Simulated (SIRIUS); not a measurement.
# LaS (Fm-3m) in SIRIUS: convergence with density tol

Aim: find how far density tol must go before the results for LaS settle, at PBE. This setting moves, with any that are tied to it; all else stays.

All numbers are computed with SIRIUS 7.10.0; they aren't measurements. Logs are shortened: lines on timing, memory, paths and dates and some standing lists are left out, and cuts for length are marked. The log counts tension as positive stress, the text compression.

### 1 The structure

It takes space group Fm-3m (No. 225, cubic). The conventional cell has a = 5.854 Å, b = 5.854 Å, c = 5.854 Å, α = 90.00°, β = 90.00°, γ = 90.00°. Around La (site symmetry m-3m) lie 6 S at 2.93 Å. S (site symmetry m-3m) is surrounded by 6 La at 2.93 Å.

### 2 With density tol 0.01

sirius.json reads:

```json
{
  "control": {
    "processing_unit": "cpu",
    "verbosity": 2,
    "num_bands_to_print": 16,
    "print_forces": true,
    "print_stress": true
  },
  "parameters": {
    "electronic_structure_method": "pseudopotential",
    "xc_functionals": ["XC_GGA_X_PBE", "XC_GGA_C_PBE"],
    "gk_cutoff": 10.5,
    "pw_cutoff": 21.0,
    "ngridk": [8, 8, 8],
    "shiftk": [0, 0, 0],
    "smearing": "gaussian",
    "smearing_width": 0.0018374661,
    "num_bands": 16,
    "num_mag_dims": 0,
    "num_dft_iter": 100,
    "energy_tol": 0.01,
    "density_tol": 0.01
  },
  "iterative_solver": {
    "type": "davidson",
    "min_tolerance": 1e-10
  },
  "mixer": {
    "type": "anderson",
    "beta": 0.7,
    "max_history": 8
  },
  "settings": {
    "tol_ne": 1e-10
  },
  "unit_cell": {
    "lattice_vectors": [
      [0.0, 5.53122836678, 5.53122836678],
      [5.53122836678, 0.0, 5.53122836678],
      [5.53122836678, 5.53122836678, 0.0]
    ],
    "atom_coordinate_units": "lattice",
    "atom_types": ["La", "S"],
    "atom_files": {
      "La": "La.json",
      "S": "S.json"
    },
    "atoms": {
      "La": [
        [0.0, 0.0, 0.0]
      ],
      "S": [
        [0.5, 0.5, 0.5]
      ]
    }
  }
}
```

Potentials or basis: PseudoDojo 0.5 PBE standard (scalar relativistic).

Command:

```
$ upf_to_json La.upf
$ upf_to_json S.upf
$ OMP_NUM_THREADS=1 sirius.scf --input=sirius.json --output=out.json --task=0
```

The log of the run:

```text
[info] SIRIUS version : 7.10.0
[info] number of MPI ranks           : 1
[info] MPI grid                      : 1 1
[info] maximum number of OMP threads : 1
[fft] FFT context for density and potential
[fft] =====================================
[fft]   comm size                             : 1
[fft]   plane wave cutoff                     : 21
[fft]   grid size                             : 60 60 60   total : 216000
[fft]   grid limits                           : -29 30   -29 30   -29 30
[fft]   number of G-vectors within the cutoff : 26437
[fft]   local number of G-vectors             : 26437
[fft]   number of G-shells                    : 1376
[fft] FFT context for coarse grid
[fft] =====================================
[fft]   comm size                             : 1
[fft]   plane wave cutoff                     : 21
[fft]   grid size                             : 60 60 60   total : 216000
[fft]   grid limits                           : -29 30   -29 30   -29 30
[fft]   number of G-vectors within the cutoff : 26437
[fft]   local number of G-vectors             : 26437
[fft]   number of G-shells                    : 1376
[unit cell] lattice vectors
[unit cell]   a1 :       0.0000000000      5.5312283668      5.5312283668
[unit cell]   a2 :       5.5312283668      0.0000000000      5.5312283668
[unit cell]   a3 :       5.5312283668      5.5312283668      0.0000000000
[unit cell] reciprocal lattice vectors
[unit cell]   b1 :      -0.5679737746      0.5679737746      0.5679737746
[unit cell]   b2 :       0.5679737746     -0.5679737746      0.5679737746
[unit cell]   b3 :       0.5679737746      0.5679737746     -0.5679737746
[unit cell] unit cell volume :       338.45019144 [a.u.^3]
[unit cell] 1/sqrt(omega)    :         0.05435664
[unit cell] MT volume        :         0.00000000 ( 0.00%)
[unit cell] IT volume        :       338.45019144 (100.00%)
[unit cell] number of atom types : 2
[unit cell] type id : 0 symbol : La mt_radius :  18.110000 num_atoms : 1
[unit cell] type id : 1 symbol :  S mt_radius :  11.470000 num_atoms : 1
[unit cell] total number of atoms : 2
[unit cell] number of symmetry classes : 2
[unit cell] number of PAW atoms : 0
[unit cell] atom id  type id  class id             position                      vector_field
[unit cell] ------------------------------------------------------------------------------------------
[unit cell]      0        0        0      0.00000   0.00000   0.00000      0.00000   0.00000   0.00000
[unit cell]      1        1        1      0.50000   0.50000   0.50000      0.00000   0.00000   0.00000
[unit cell] atom id         position (Cartesian, a.u.)
[unit cell] ---------------------------------------------
[unit cell]      0       0.000000    0.000000    0.000000
[unit cell]      1       5.531228    5.531228    5.531228
[unit cell] class id : 0 atom id : 0
[unit cell] class id : 1 atom id : 1
[unit cell] minimum bond length:     5.531228
[unit cell] total number of pseudo wave-functions: 14
[sym] space group number   : 225
[sym] international symbol : Fm-3m
[sym] Hall symbol          : -F 4 2 3
[sym] space group transformation matrix :
[sym]   0.0000  0.5000  0.5000
[sym]   0.5000  0.0000  0.5000
[sym]   0.5000  0.5000  0.0000
[sym] space group origin shift :
[sym]   0.0000  0.0000  0.0000
[sym] number of space group operations  : 48
[sym] number of magnetic group operations : 48
[... 384 lines left out ...]
[diagonalize] ...
[diagonalize] ik:   24   -0.775359   -0.200763   -0.183668   -0.181475   -0.052101    0.271921    0.288241    0.303929    0.403884    0.492504    0.496598    0.498251    0.500810    0.506639    0.509629    0.521095
[diagonalize] ik:   25   -0.775027   -0.199830   -0.188752   -0.182587   -0.048621    0.265359    0.291573    0.294874    0.430389    0.479481    0.497465    0.499540    0.501842    0.507062    0.507836    0.523304
[diagonalize] ik:   26   -0.775152   -0.202451   -0.188938   -0.180031   -0.042398    0.255068    0.279918    0.297300    0.457254    0.466318    0.495225    0.498246    0.502321    0.507129    0.507579    0.530756
[diagonalize] ik:   27   -0.774910   -0.196081   -0.187275   -0.185230   -0.060368    0.286821    0.299657    0.305094    0.398016    0.490304    0.498219    0.501402    0.501575    0.506975    0.509500    0.521261
[diagonalize] ik:   28   -0.774895   -0.191182   -0.190760   -0.190760   -0.050057    0.263113    0.298500    0.298500    0.453676    0.453676    0.499821    0.499821    0.501910    0.506565    0.506900    0.531085
[find] Charges and magnetic moments
[find] --------------------------------------------------------------------------------
[find] total charge          : 17.000000
[find] Energy
[find] --------------------------------------------------------------------------------
[find] valence_eval_sum               :      -0.67960620
[find] <rho|V^{XC}>                   :      -9.36782817
[find] <rho|E^{XC}>                   :     -11.60084171
[find] <mag|B^{XC}>                   :       0.00000000
[find] <rho|V^{H}>                    :       8.64167946
[find] one-electron contribution      :       0.04654251 (Ha),       0.09308503 (Ry)
[find] hartree contribution           :       4.32083973
[find] xc contribution                :     -11.60084171
[find] ewald contribution             :     -39.03599839
[find] PAW contribution               :       0.00000000
[find] smearing (-TS)                 :      -0.00010736
[find] SCF correction                 :       0.00000123
[find] Total energy                   :     -46.26945663 (Ha),     -92.53891326 (Ry)
[find] Free energy (E-TS)             :     -46.26956399 (Ha),     -92.53912797 (Ry)
[find] band gap (eV)                  :       0.00000000
[find] Efermi                         :       0.43760966
[find] iteration : 21, RMS : 5.136146095538e-08, energy difference : 3.323918917886e-11
[find] Hartree energy of density residual : 2.188180088950e-12
[find] bands are converged : false
[find] iterative solver converged : true
[find] converged after 22 SCF iterations!
[find] Charges and magnetic moments
[find] --------------------------------------------------------------------------------
[find] total charge          : 17.000000
[find] Energy
[find] --------------------------------------------------------------------------------
[find] valence_eval_sum               :      -0.67960620
[find] <rho|V^{XC}>                   :      -9.36782817
[find] <rho|E^{XC}>                   :     -11.60084171
[find] <mag|B^{XC}>                   :       0.00000000
[find] <rho|V^{H}>                    :       8.64167946
[find] one-electron contribution      :       0.04654251 (Ha),       0.09308503 (Ry)
[find] hartree contribution           :       4.32083973
[find] xc contribution                :     -11.60084171
[find] ewald contribution             :     -39.03599839
[find] PAW contribution               :       0.00000000
[find] smearing (-TS)                 :      -0.00010736
[find] SCF correction                 :       0.00000123
[find] Total energy                   :     -46.26945663 (Ha),     -92.53891326 (Ry)
[find] Free energy (E-TS)             :     -46.26956399 (Ha),     -92.53912797 (Ry)
[find] band gap (eV)                  :       0.00000000
[find] Efermi                         :       0.43760966
[ground_state] === stress tensor components [kbar] ===
[ground_state] === stress_kin ===
[ground_state] -7358.495589   -0.000000    0.000000
[ground_state]    -0.000000-7358.495589    0.000000
[ground_state]     0.000000    0.000000-7358.495589
[ground_state] === stress_har ===
[ground_state] -1252.015613   -0.000000   -0.000000
[ground_state]    -0.000000-1252.015613    0.000000
[ground_state]    -0.000000    0.000000-1252.015613
[ground_state] === stress_ewald ===
[ground_state] 11311.153036    0.000000    0.000000
[ground_state]     0.00000011311.153036   -0.000000
[ground_state]     0.000000   -0.00000011311.153036
[ground_state] === stress_vloc ===
[ground_state]  1310.423669    0.000000   -0.000000
[ground_state]     0.000000 1310.423669   -0.000000
[ground_state]    -0.000000   -0.000000 1310.423669
[ground_state] === stress_xc ===
[ground_state] -1857.959374   -0.000000    0.000000
[ground_state]    -0.000000-1857.959374    0.000000
[ground_state]     0.000000    0.000000-1857.959374
[ground_state] === stress_core ===
[ground_state]  4408.011971    0.000000   -0.000000
[ground_state]     0.000000 4408.011971   -0.000000
[ground_state]    -0.000000   -0.000000 4408.011971
[ground_state] === stress_nonloc ===
[ground_state] -6572.496791   -0.000000    0.000000
[ground_state]    -0.000000-6572.496791    0.000000
[ground_state]     0.000000    0.000000-6572.496791
[ground_state] === stress_us_nl ===
[ground_state] -6572.496791   -0.000000    0.000000
[ground_state]    -0.000000-6572.496791    0.000000
[ground_state]     0.000000    0.000000-6572.496791
[ground_state] === stress_total ===
[ground_state]   -11.378691    0.000000    0.000000
[ground_state]     0.000000  -11.378691   -0.000000
[ground_state]     0.000000   -0.000000  -11.378691
[ground_state] ==== total Forces in Ha/bohr =====
[ground_state] atom:    0, force:       0.0000000      0.0000000      0.0000000
[ground_state] atom:    1, force:       0.0000000      0.0000000      0.0000000
[ground_state] ==== ultrasoft contribution from Qij =====
[ground_state] atom:    0, force:       0.0000000      0.0000000      0.0000000
[ground_state] atom:    1, force:       0.0000000      0.0000000      0.0000000
[ground_state] ==== non-local contribution from Beta-projector =====
[ground_state] atom:    0, force:       0.0000000      0.0000000      0.0000000
[ground_state] atom:    1, force:       0.0000000      0.0000000      0.0000000
[ground_state] ==== contribution from local potential =====
[ground_state] atom:    0, force:       0.0000000      0.0000000      0.0000000
[ground_state] atom:    1, force:       0.0000000      0.0000000      0.0000000
[ground_state] ==== contribution from core density =====
[ground_state] atom:    0, force:       0.0000000      0.0000000      0.0000000
[ground_state] atom:    1, force:       0.0000000      0.0000000      0.0000000
[ground_state] ==== Ewald forces from ions =====
[ground_state] atom:    0, force:       0.0000000      0.0000000      0.0000000
[ground_state] atom:    1, force:       0.0000000      0.0000000      0.0000000
[~DFT_ground_state] local op. applied: 27604
[~DFT_ground_state] evp. work count: 7609.57
[~DFT_ground_state] number of iterative solver steps: 3520
```

Wall time 2.9 min (1 thread of Arm Neoverse V1, shared host); peak memory 0.71 GiB.

Results:

```
Free energy            : -1259.0590 eV
Pressure               : 1.1 GPa
Band gap on the k mesh : none (metal or under the smearing width)
```

### 3 With density tol 0.001

sirius.json: that of step 2 with these lines changed.

```diff
@@ -20,4 +20,4 @@
     "num_dft_iter": 100,
-    "energy_tol": 0.01,
-    "density_tol": 0.01
+    "energy_tol": 0.001,
+    "density_tol": 0.001
   },
@@ -37,6 +37,7 @@
     "lattice_vectors": [
-      [0.0, 5.53122836678, 5.53122836678],
-      [5.53122836678, 0.0, 5.53122836678],
-      [5.53122836678, 5.53122836678, 0.0]
+      [0.0, 0.707106781187, 0.707106781187],
+      [0.707106781187, 0.0, 0.707106781187],
+      [0.707106781187, 0.707106781187, 0.0]
     ],
+    "lattice_vectors_scale": 7.8223381729,
     "atom_coordinate_units": "lattice",
```

Potentials or basis: PseudoDojo 0.5 PBE standard (scalar relativistic).

Command:

```
$ upf_to_json La.upf
$ upf_to_json S.upf
$ OMP_NUM_THREADS=1 sirius.scf --input=sirius.json --output=out.json --task=0
```

It took 3 min on 1 thread of Arm Neoverse V1, shared host; peak memory 0.71 GiB.

Results:

```
Free energy            : -1259.0590 eV
Pressure               : 1.1 GPa
Band gap on the k mesh : none (metal or under the smearing width)
```

### 4 With density tol 0.0001

sirius.json: that of step 3 with these lines changed.

```diff
@@ -20,4 +20,4 @@
     "num_dft_iter": 100,
-    "energy_tol": 0.001,
-    "density_tol": 0.001
+    "energy_tol": 0.0001,
+    "density_tol": 0.0001
   },
```

Command:

```
$ upf_to_json La.upf
$ upf_to_json S.upf
$ OMP_NUM_THREADS=1 sirius.scf --input=sirius.json --output=out.json --task=0
```

It took 2.9 min on 1 thread of Arm Neoverse V1, shared host; peak memory 0.71 GiB.

It converged, with:

* Free energy: -1259.0590 eV
* Pressure: 1.1 GPa
* Band gap on the k mesh: none (metal or under the smearing width)

### 5 With density tol 1e-05

sirius.json: that of step 4 with these lines changed.

```diff
@@ -20,4 +20,4 @@
     "num_dft_iter": 100,
-    "energy_tol": 0.0001,
-    "density_tol": 0.0001
+    "energy_tol": 1e-05,
+    "density_tol": 1e-05
   },
@@ -37,7 +37,6 @@
     "lattice_vectors": [
-      [0.0, 0.707106781187, 0.707106781187],
-      [0.707106781187, 0.0, 0.707106781187],
-      [0.707106781187, 0.707106781187, 0.0]
+      [0.0, 5.53122836678, 5.53122836678],
+      [5.53122836678, 0.0, 5.53122836678],
+      [5.53122836678, 5.53122836678, 0.0]
     ],
-    "lattice_vectors_scale": 7.8223381729,
     "atom_coordinate_units": "lattice",
```

Command:

```
$ upf_to_json La.upf
$ upf_to_json S.upf
$ OMP_NUM_THREADS=1 sirius.scf --input=sirius.json --output=out.json --task=0
```

It took 3 min on 1 thread of Arm Neoverse V1, shared host; peak memory 0.71 GiB.

Results (log left out):

- Free energy: -1259.0590 eV
- Pressure: 1.1 GPa
- Band gap on the k mesh: none (metal or under the smearing width)

### 6 With density tol 1e-06

sirius.json: that of step 5 with these lines changed.

```diff
@@ -20,4 +20,4 @@
     "num_dft_iter": 100,
-    "energy_tol": 1e-05,
-    "density_tol": 1e-05
+    "energy_tol": 1e-06,
+    "density_tol": 1e-06
   },
```

Potentials or basis: PseudoDojo 0.5 PBE standard (scalar relativistic).

Command:

```
$ upf_to_json La.upf
$ upf_to_json S.upf
$ OMP_NUM_THREADS=1 sirius.scf --input=sirius.json --output=out.json --task=0
```

Run time: 2.9 min. Hardware: 1 thread of Arm Neoverse V1, shared host; peak memory 0.71 GiB.

Results (log left out):

| Quantity | Value |
| --- | --- |
| Free energy | -1259.0590 eV |
| Pressure | 1.1 GPa |
| Band gap on the k mesh | none (metal or under the smearing width) |

### 7 With density tol 1e-07

sirius.json: that of step 6 with these lines changed.

```diff
@@ -20,4 +20,4 @@
     "num_dft_iter": 100,
-    "energy_tol": 1e-06,
-    "density_tol": 1e-06
+    "energy_tol": 1e-07,
+    "density_tol": 1e-07
   },
@@ -37,6 +37,7 @@
     "lattice_vectors": [
-      [0.0, 5.53122836678, 5.53122836678],
-      [5.53122836678, 0.0, 5.53122836678],
-      [5.53122836678, 5.53122836678, 0.0]
+      [0.0, 0.707106781187, 0.707106781187],
+      [0.707106781187, 0.0, 0.707106781187],
+      [0.707106781187, 0.707106781187, 0.0]
     ],
+    "lattice_vectors_scale": 7.8223381729,
     "atom_coordinate_units": "lattice",
```

Command:

```
$ upf_to_json La.upf
$ upf_to_json S.upf
$ OMP_NUM_THREADS=1 sirius.scf --input=sirius.json --output=out.json --task=0
```

Wall time 2.9 min (1 thread of Arm Neoverse V1, shared host); peak memory 0.71 GiB.

It converged, with:

```yaml
Free_energy: -1259.0590 eV
Pressure: 1.1 GPa
Band_gap_on_the_k_mesh: none (metal or under the smearing width)
```

### 8 The series at a glance

```
density tol  energy less the tightest run, at zero smearing (meV/atom)  SCF cycles  CPU time (s)  peak memory (GiB)
       0.01                                                       0.00          22           170               0.71
      0.001                                                       0.00          22           180               0.71
     0.0001                                                       0.00          22           170               0.71
      1e-05                                                       0.00          22           180               0.71
      1e-06                                                       0.00          22           170               0.71
      1e-07                                                       0.00          22           170               0.71
```

Against the tightest run, the energy stays within 1 meV/atom from 0.01 on. The tightest run that finished is the yardstick and may itself not be fully converged.
